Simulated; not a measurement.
Write a Python script for the Python package of the program (0.2.0) that makes a single point of K2NaAlH6, space group Fm-3m. Settings: PBE, PAW, cutoff 470 eV, 4×4×4 k-points, fixed occupations.

`POSCAR_k2naalh6`
```text
K2NaAlH6
1.0
   0.00000000    4.01403315    4.01403315
   4.01403315    0.00000000    4.01403315
   4.01403315    4.01403315    0.00000000
K Na Al H
2 1 1 6
Direct
   0.25000000    0.25000000    0.25000000
   0.75000000    0.75000000    0.75000000
   0.50000000    0.50000000    0.50000000
   0.00000000    0.00000000    0.00000000
   0.21952502    0.78047498    0.21952502
   0.21952502    0.78047498    0.78047498
   0.78047498    0.21952502    0.78047498
   0.78047498    0.21952502    0.21952502
   0.78047498    0.78047498    0.21952502
   0.21952502    0.21952502    0.78047498
```

The script, `scf_k2naalh6.py`:
```python
"""Single point of K2NaAlH6."""

from pathlib import Path
import warnings

import dft as az
from ase.io import read
import numpy as np

warnings.simplefilter("ignore", az.DeckWarning)

atoms = read("POSCAR_k2naalh6", format="vasp")
xtal = az.Crystal.from_ase(atoms)

# settings of the run
model = (
    xtal.calculation()
    .pseudopotentials("paw")
    .basis(470)
    .kpoints(4)
    .occupations("fixed")
    .forces()
    .potential()
    .density()
    .electron_localization_function()
    .output_files(volumetric_format="npy")
)
def show(event):
    row = event["data"]
    if event["event"] == "scf_iter" and row.get("free_energy_ev") is not None:
        print(f"  iteration {row['iter']:3d}  F = {row['free_energy_ev']:.6f} eV  residual {row['dr2_ev']:.2e}")


outcome = model.session().plan().execute(on_event=show)
data = outcome.report

energy = data["free_energy_ev"]
print("K2NaAlH6: {:.6f} eV = {:.6f} Ry = {:.6f} Ha".format(energy, energy / 13.605693, energy / 27.211386))
print("Fermi level {:.4f} eV, {} k-points, {} symmetry operations".format(data["fermi_energy_ev"], data["n_kpoints"], data["n_symmetry_ops"]))

# forces in eV per angstrom
forces = np.array(data["forces_ev_ang"])
norms = np.linalg.norm(forces, axis=1)
print("largest force {:.4f} eV/A on atom {}".format(norms.max(), norms.argmax()))
print(np.array2string(forces, precision=4, suppress_small=True))

v = outcome.potential()
line = v.v_es_ev.mean(axis=(0, 1))
print("planar mean of the electrostatic potential along the third grid axis (eV):")
print(np.round(line[:: max(len(line) // 12, 1)], 3))

folder = Path(outcome.write_results("fields"))
for name in sorted(p.name for p in folder.glob("*.npy")):
    field = np.load(folder / name)
    print(f"{name:16s} {str(field.shape):16s} min {field.min():10.4f}  mean {field.mean():10.4f}  max {field.max():10.4f}")
```

Running `python scf_k2naalh6.py` prints:
```text
  iteration   5  F = -5197.163995 eV  residual 4.08e-08
  iteration   6  F = -5197.163995 eV  residual 2.99e-09
K2NaAlH6: -5197.163995 eV = -381.984512 Ry = -190.992256 Ha
Fermi level 2.8157 eV, 8 k-points, 48 symmetry operations
largest force 0.0519 eV/A on atom 7
[[ 0.      0.     -0.    ]
 [ 0.      0.      0.    ]
 [ 0.     -0.      0.    ]
 [-0.     -0.      0.    ]
 [-0.      0.0519  0.    ]
 [-0.0519 -0.     -0.    ]
 [ 0.     -0.0519 -0.    ]
 [ 0.0519  0.     -0.    ]
 [-0.     -0.     -0.0519]
 [ 0.     -0.      0.0519]]
planar mean of the electrostatic potential along the third grid axis (eV):
[ 3.477  3.105  1.836 -0.183  0.489  2.326  2.899  2.269  2.269  2.899
  2.326  0.489 -0.183  1.836  3.105]
elf.npy          (45, 45, 45)     min     0.0074  mean     0.3594  max     1.0000
rho.npy          (45, 45, 45)     min     0.0174  mean     0.2783  max    20.0144
v_es.npy         (45, 45, 45)     min   -88.4702  mean     1.9290  max     7.1076
v_tot.npy        (45, 45, 45)     min  -109.8892  mean    -6.3095  max     2.4075
```

Caveats:
- Total energies depend on the potentials; only differences at equal settings carry meaning. A total without «per atom» is that of the cell as typed.
- The Fermi level of a run with fixed occupations marks the highest occupied state on its mesh, not mid-gap.
- The zero of the levels is a convention of the potentials, so an absolute Fermi energy is no work function.
- No functional is typed, so the default, PBE, holds.
- The fields are valence quantities on the plane-wave grid; their values near the nuclei depend on the potentials.
- The structure comes from a database of computed cells and needn't be a stable or known phase.
- Cost: roughly 2.6 core-seconds.

(Lines on the test bed's own set-up are left out of the output.)
